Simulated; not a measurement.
**Mo2C under changes of volume**

One of the cells (12.507 Å³/atom); the others are scaled copies at fixed shape and fractional positions:

```
CELL_PARAMETERS angstrom
3.05605 0.00000 0.00000
-1.52802 2.64662 0.00000
0.00000 0.00000 4.63896
ATOMIC_POSITIONS crystal
Mo 0.66667 0.33333 0.75023
Mo 0.33333 0.66667 0.24977
C 0.00000 0.00000 0.50000
```

The cell comes from a database or a generator and needn't be the stable form of this composition.

```yaml
Program: an electronic-structure code
Functional: PBEsol
Potentials_or_basis: built-in PAW
Cutoff: "420 eV (not typed: the program's choice for these potentials)"
k_mesh: 10 × 10 × 6
Occupations: fermi-dirac, width 0.05 eV
Spin: no spin polarisation
```

```tsv
volume (Å³/atom)	energy over the lowest point (meV/atom)	pressure (GPa)	largest force (eV/Å)
11.757	23.12	15.0	0.563
12.007	5.85	7.3	0.316
12.257	0.00	0.4	0.087
12.507	4.42	-5.8	0.124
12.757	?	?	?
13.007	39.89	-16.4	0.500
13.257	69.16	-20.9	0.668
```

**Question.** What does the run at 12.757 Å³/atom give?

**Answer.** Energy over the lowest point 18.02 meV/atom; pressure -11.4 GPa; largest force 0.319 eV/Å.

Worked out: A Birch-Murnaghan fit of order 3 (a polynomial in V^(-2/3)) to the other rows has its minimum at 12.27 Å³/atom with B0 = V·E''(V) = 320 GPa and B' = 4.3 at fixed shape and positions, which overstates the stiffness. It gives 18.03 meV/atom at 12.757 Å³/atom, against the run's 18.02, and -dE/dV = -11.5 GPa, against -11.4.

Energies are extrapolated to zero smearing.

Caveats: the PAW data sets come from PBE, with cores solved anew for the run's functional, which leaves a small shift of forces and pressure.

Run times: 7 timed runs behind this (PBEsol single point; inputs of 3 atoms) needed 2.2 to 3.2 s of wall time each (median 3 s), on one thread of Intel Xeon at 2.3 GHz. Launch command: `dft run input.yaml --threads 1 --pin off --max-ram 3584MiB --backend cpu --events-out ev --progress --plain --runs-dir out`. The hosts were shared, so the times are rough. The program was a development build.
